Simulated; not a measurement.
Relax this structure to zero stress and force, keeping its symmetry:

```
Y Al Ge
1.0
     2.02520   -5.22000    0.00000
     2.02520    5.22000    0.00000
     0.00000    0.00000    5.76460
Y Al Ge
2 2 2
Direct
  0.69010 0.30990 0.75000
  0.30990 0.69010 0.25000
  0.00000 0.00000 0.50000
  0.00000 0.00000 0.00000
  0.39420 0.60580 0.75000
  0.60580 0.39420 0.25000
```

Method: DFT PBE, scalar-relativistic, plane waves, PAW.

Settings: cutoff 420 eV, Γ-centred mesh 10×10×6 on the computed 6-atom cell, Gaussian smearing of 0.10 eV; no spin polarisation.

What does it relax to?

The volume goes up by 0.20 Å³/atom to 20.51 Å³/atom, and the energy falls by 0.5 meV/atom. Final structure:
Space group Cmcm (No. 63). a = 4.065 Å, b = 10.460 Å, c = 5.789 Å, α = 90.00°, β = 90.00°, γ = 90.00°
```
atom site symmetry x y z
   Y    4c m2m  0.0000  0.3101  0.2500
  Al    4a     2/m..  0.0000  0.0000  0.0000
  Ge    4c m2m  0.5000  0.1053  0.2500
```

Course of the relaxation (steps run on the plane waves of an earlier cell, and the basis is chosen afresh near the end, so energy and pressure can step there; trial steps that raised the energy were taken back; energies are free energies):

```tsv
step	E − E_final (meV/atom)	largest force component (eV/Å)	P (GPa)	V (Å³/atom)
1	0.5	0.038	0.80	20.31
2	0.4	0.053	-0.58	20.66
3	0.0	0.003	-0.01	20.51
4	0.0	0.003	0.00	20.51
```

Time and hardware: the PBE cell relaxation behind this (6 atoms in its input) took 65 s (wall time) on one thread (processor not recorded). The program was a development build.
